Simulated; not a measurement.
Relax this structure to zero stress and force, keeping its symmetry:

```
Mg Zn
1.0
     2.57581    1.48715    5.26457
    -2.57581    1.48715    5.26457
     0.00000   -2.97429    5.26457
Mg Zn
4 2
Direct
  0.67025 0.32975 0.00000
  0.00000 0.67025 0.32975
  0.50000 0.50000 0.50000
  0.32975 0.00000 0.67025
  0.16506 0.16506 0.16506
  0.83494 0.83494 0.83494
```

The calculation used DFT PBE, scalar-relativistic, plane waves, PAW.

Plane waves to 420 eV, a k mesh through Γ of 9×9×9 on the computed 6-atom cell and Gaussian smearing (0.10 eV); no spin polarisation.

Question: What does it relax to?

Answer: The volume drops by 0.30 Å³/atom to 19.87 Å³/atom, and the energy falls by 24.9 meV/atom. Final structure:
```
CELL_PARAMETERS angstrom
2.66170 1.53673 4.85774
-2.66170 1.53673 4.85774
0.00000 -3.07347 4.85774
ATOMIC_POSITIONS crystal
Mg 0.67158 0.32842 0.00000
Mg 0.00000 0.67158 0.32842
Mg 0.50000 0.50000 0.50000
Mg 0.32842 0.00000 0.67158
Zn 0.16589 0.16589 0.16589
Zn 0.83411 0.83411 0.83411
```

Timing: the PBE cell relaxation behind this (6 atoms in its input) took 4.5 min (wall time) on one thread (processor not recorded). Command: `dft run input.yaml --threads 1 --pin off --max-ram 2560MiB --backend cpu --events-out ev --progress --plain --runs-dir out`. The program was a development build.
